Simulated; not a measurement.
Notes on a calculation: antiperovskite-structured La3InN

**What was measured.** A cell as deposited of cubic La3InN (space group Pm-3m), temperature not stated, from the Crystallography Open Database (2003), has a = 5.128 Å and 26.96 Å³/atom.

Computed with an electronic-structure code (plane waves, PAW, 500 eV cutoff): r²SCAN, scalar-relativistic, no spin polarisation, Γ-centred 6×6×6 mesh, 0.05 eV Gaussian smearing. The datasets are the program's generated set soft_2.

The start was a prototype's sites filled with these elements; the Crystallography Open Database holds the compound in this structure.

Starting cell, 1 % over the database's volume:

```yaml
crystal:
  lattice:
    - [5.14454, 0.00000, 0.00000]
    - [0.00000, 5.14454, 0.00000]
    - [0.00000, 0.00000, 5.14454]
  atoms:
    - { symbol: La, position: [0.00000, 0.50000, 0.50000] }
    - { symbol: La, position: [0.50000, 0.00000, 0.50000] }
    - { symbol: La, position: [0.50000, 0.50000, 0.00000] }
    - { symbol: In, position: [0.00000, 0.00000, 0.00000] }
    - { symbol: N, position: [0.50000, 0.50000, 0.50000] }
```

The runs in order:

```tsv
run	level	k-mesh	kind	V (Å³/atom)	P (GPa)	E − E(final) (meV/atom)	gap on the mesh (eV)
1	PBE, 420 eV	4×4×4	fixed cell	27.23	-0.1	–	metal
2	PBE, 420 eV	4×4×4	fixed cell	27.12	0.1	–	metal
3	r²SCAN	6×6×6	fixed cell	27.12	0.1	0.0	metal
4	r²SCAN	6×6×6	fixed cell	27.23	-0.2	0.0	metal
5	r²SCAN	6×6×6	fixed cell	27.16	0.0	0.0	metal
```

The cell is relaxed to zero pressure at this level.

The final structure (symmetry read at 0.01 Å). Symmetry: Pm-3m, No. 221, cubic system. The conventional cell has a = 5.140 Å, b = 5.140 Å, c = 5.140 Å, α = 90.00°, β = 90.00°, γ = 90.00°. La (site symmetry 4/mmm) is surrounded by 2 N at 2.57 Å. Around In (site symmetry m-3m) lie 12 La at 3.63 Å. N (site symmetry m-3m) has 6 La at 2.57 Å as nearest neighbours. (Neighbours are counted to 15 % beyond the shortest distance.)

At the final geometry the gap, band path included, is zero (metallic). The equation of state gives B0 = 69 GPa. Against the elements' standard states, run alike and uncorrected, the formation energy is -1.03 eV/atom. The runs in the table took roughly 1 core-minutes.

**Why it comes out so.**

With 51 valence electrons in the calculation's cell and no magnetic order, the bands, two electrons each, can't all be full or empty: band theory demands a metal. (Only strong correlation, outside this picture, could make a Mott insulator of it.)

**Against experiment.** r²SCAN gives 5.140 Å and 27.16 Å³/atom, +0.7 % in volume (+0.2 % in length) from the database's cell. The static lattice lacks zero-point motion and thermal expansion, roughly 0.7 to 1.7 % in volume at 300 K (room temperature assumed) by Grüneisen's rule, γ·3k_BT/(B0·V0) with γ of 1 to 2.5, so this level's own overestimate is larger than the figure, nearer 1.4 to 2.4 %.

These numbers lack spin–orbit coupling. Spin polarisation wasn't tried.

Hardware for the timed run behind this: 4 threads of Arm Neoverse V1. The host was shared with other jobs. The program was a development build.
